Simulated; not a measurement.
## K2CO3: what a change does to the field gradients

Base: a structure deposited in the COD whose atoms were relaxed with PBE, the cell held.

```
CELL_PARAMETERS angstrom
2.83750 -4.96000 0.00000
2.83750 4.96000 0.00000
-0.83096 0.00000 6.96863
ATOMIC_POSITIONS crystal
K 0.66537 0.33463 0.25000
K 0.33463 0.66537 0.75000
K 0.00000 0.00000 0.50000
K 0.00000 0.00000 0.00000
C 0.66710 0.33290 0.75000
C 0.33290 0.66710 0.25000
O 0.79809 0.20191 0.75000
O 0.20191 0.79809 0.25000
O 0.78477 0.58125 0.70270
O 0.41875 0.21523 0.79730
O 0.21523 0.41875 0.29730
O 0.58125 0.78477 0.20270
```

Sites (sets of like atoms) are named by element and the number of their first atom in this list.

All values are calculated (DFT, PBE, plane waves and PAW, scalar-relativistic, 420 eV cutoff, Γ-centred 5×5×3 k-points, Fermi–Dirac smearing 0.02 eV), not measured.

Task: Variant: atom 10 (O) moved by 0.10 Å along (-0.066, 0.069, 0.029) Å. What happens to the gradients (10²¹ V/m²)?

Result: 

```json
{"site": "K1", "atoms": "1", "V_zz base": "3.57", "η base": "0.08", "V_zz variant": "3.58", "η variant": "0.08"}
{"site": "K2", "atoms": "2", "V_zz base": "3.57", "η base": "0.08", "V_zz variant": "3.53", "η variant": "0.15"}
{"site": "K3", "atoms": "3", "V_zz base": "1.45", "η base": "0.56", "V_zz variant": "1.21", "η variant": "0.81"}
{"site": "K4", "atoms": "4", "V_zz base": "1.45", "η base": "0.56", "V_zz variant": "1.74", "η variant": "0.80"}
{"site": "C5", "atoms": "5", "V_zz base": "2.63", "η base": "0.00", "V_zz variant": "2.51", "η variant": "0.26"}
{"site": "C6", "atoms": "6", "V_zz base": "2.63", "η base": "0.00", "V_zz variant": "2.63", "η variant": "0.00"}
{"site": "O7", "atoms": "7", "V_zz base": "-11.88", "η base": "0.96", "V_zz variant": "-12.10", "η variant": "0.93"}
{"site": "O8", "atoms": "8", "V_zz base": "-11.88", "η base": "0.96", "V_zz variant": "-11.88", "η variant": "0.96"}
{"site": "O9", "atoms": "9", "V_zz base": "-11.83", "η base": "0.97", "V_zz variant": "-12.11", "η variant": "0.92"}
{"site": "O10", "atoms": "10", "V_zz base": "-11.83", "η base": "0.97", "V_zz variant": "14.15", "η variant": "0.73"}
{"site": "O11", "atoms": "11", "V_zz base": "-11.83", "η base": "0.97", "V_zz variant": "-11.82", "η variant": "0.98"}
{"site": "O12", "atoms": "12", "V_zz base": "-11.83", "η base": "0.97", "V_zz variant": "-11.83", "η variant": "0.97"}
```

The largest change of V_zz along a kept axis is on K4, from 1.45 to 1.74. The whole tensor moves most on O10, by 2.64 along its most changed direction. In per cent, |V_zz| changes by -16 to +20 on K, -4 to 0 on C, 0 to +2 on O (all sites that start above 0.5, bar those whose gradient vanishes or changes sign or whose main axis turns by over 40°). Where |V_zz| stays above 0.1 and the axes keep their order, η moves most on C5, from 0.00 to 0.26. On O10 the largest principal value lies along another axis in the second run, so the two V_zz can't be compared directly. The number of symmetry-distinct sites goes from 5 to 12.

For the variant: The atoms aren't relaxed after the move (largest force 3.4 eV/Å).

Of two timed runs behind this (inputs of 12 atoms), the shorter took 54 s of wall time and the longer 93 s, on one thread of Arm Neoverse V1. Launch command: `dft run input.yaml --threads 1 --pin off --max-ram 3072MiB --backend cpu --events-out ev --progress --plain --runs-dir out`. The hosts were shared, and the program was a development build.
